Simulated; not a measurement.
# MgPd: two-dimensional strain map

Theory: DFT PBEsol, scalar-relativistic, plane waves, PAW. The runs took a 420 eV cutoff, a Γ-centred 16×16×16 mesh and Gaussian smearing (0.15 eV). No spin polarisation. Energies are free energies at this smearing, counted from the undisturbed cell; pressure is positive in compression.

Zero of the scan (as given, not relaxed at this level; it stands at -1.7 GPa, and it needn't be the usual structure):

```yaml
crystal:
  lattice:
    - [3.16000, 0.00000, 0.00000]
    - [0.00000, 3.16000, 0.00000]
    - [0.00000, 0.00000, 3.16000]
  atoms:
    - { symbol: Mg, position: [0.00000, 0.00000, 0.00000] }
    - { symbol: Pd, position: [0.50000, 0.50000, 0.50000] }
```

The cell is strained by p along both x and y and by q along z, fractional coordinates fixed. Points are written (p, q).

p was sampled at -0.050, -0.025, 0.000, 0.025, 0.050 and q at -0.050, -0.025, 0.000, 0.025, 0.050.

Where on the computed points is the energy highest, and how high?

At (0.050, 0.050): 115.5 meV/atom.

Away from (0, 0), which computed point is lowest?

(-0.025, 0.025): -1.7 meV/atom.

The map, in meV/atom:

```
 p \ q  -0.050  -0.025  0.000  0.025  0.050
-0.050   105.6    67.1   37.7   16.9    3.4
-0.025    38.0    17.2    4.3   -1.7   -1.4
 0.000     4.6    -1.2    0.0    6.7   18.5
 0.025     0.6     6.4   19.3   37.2   58.9
 0.050    21.9    35.9   58.1   85.1  115.5
```

Timing: 25 of the runs behind this (PBEsol single point; inputs of 2 atoms) took 3.8 to 14 s of wall time each (median 9.5 s), on one thread of Arm Neoverse V1. Launch command: `dft run input.yaml --threads 1 --pin off --max-ram 2560MiB --backend cpu --events-out ev --progress --plain --runs-dir out`. The hosts were shared, and the program was a development build.
